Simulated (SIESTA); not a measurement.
ZrO2 in SIESTA: the effect of functional

ZrO2:

```
CELL_PARAMETERS angstrom
5.14870 0.00000 0.00000
0.00000 5.20230 0.00000
-0.84776 0.00000 5.25516
ATOMIC_POSITIONS crystal
Zr 0.27620 0.46030 0.70900
Zr 0.72380 0.96030 0.79100
Zr 0.72380 0.53970 0.29100
Zr 0.27620 0.03970 0.20900
O 0.06940 0.16850 0.84630
O 0.93060 0.66850 0.65370
O 0.93060 0.83150 0.15370
O 0.06940 0.33150 0.34630
O 0.44900 0.74410 0.97920
O 0.55100 0.24410 0.52080
O 0.55100 0.25590 0.02080
O 0.44900 0.75590 0.47920
```

Alike in all runs:

| Item | Value |
| --- | --- |
| Program | SIESTA 5.4.2 |
| Task | single point |
| Basis | DZP (energy shift 0.003 Ry; two zetas on semicore shells) |
| Grid cutoff | 800 Ry |
| Energy shift | 0.003 Ry |
| k mesh | 4 × 4 × 4 |
| Occupations | fermi-dirac, width 0.05 eV |
| Spin | no spin polarisation |

Q: One run gave: gap on the mesh 3.51 eV; pressure 14.1 GPa; largest force 0.35 eV/Å. Which functional did it use?
A. RPBE
B. PBEsol
C. AM05
D. WC
E. revPBE

A: A.

```csv
functional,potentials or basis,gap on the mesh (eV),pressure (GPa),largest force (eV/Å)
LDA,PseudoDojo 0.4 standard (LDA files),3.37,-1.3,0.29
PBEsol,PseudoDojo 0.4 standard (PBEsol files),3.40,3.6,0.33
AM05,PseudoDojo 0.4 standard (PBEsol files),3.41,4.0,0.32
WC,PseudoDojo 0.4 standard (PBEsol files),3.40,4.0,0.33
PW91,PseudoDojo 0.4 standard (PBE files),3.46,10.0,0.34
revPBE,PseudoDojo 0.4 standard (PBE files),3.50,13.0,0.35
RPBE,PseudoDojo 0.4 standard (PBE files),3.51,14.1,0.35
BLYP,PseudoDojo 0.4 standard (PBE files),3.51,17.6,0.37
```

Caveats: the basis of atomic orbitals isn't converged, which shifts pressures, moduli and gaps; the potentials were made for another functional, which shifts forces and pressure (some runs).

A k mesh can miss the band edges.

Runs at the PBE level aren't shown here.

Cost: 8 timed runs behind this (inputs of 12 atoms) took 2.8 to 3.5 min of wall time each (median 3.1 min), on one thread of Intel Xeon 6975P-C (Granite Rapids). For example: WC single point, 2.8 min; LDA single point, 2.9 min; AM05 single point, 3 min; BLYP single point, 3.2 min; revPBE single point, 3.4 min; PW91 single point, 3.5 min. The times give a sense of scale, and aren't a controlled comparison. The hosts were shared, so the times are rough.
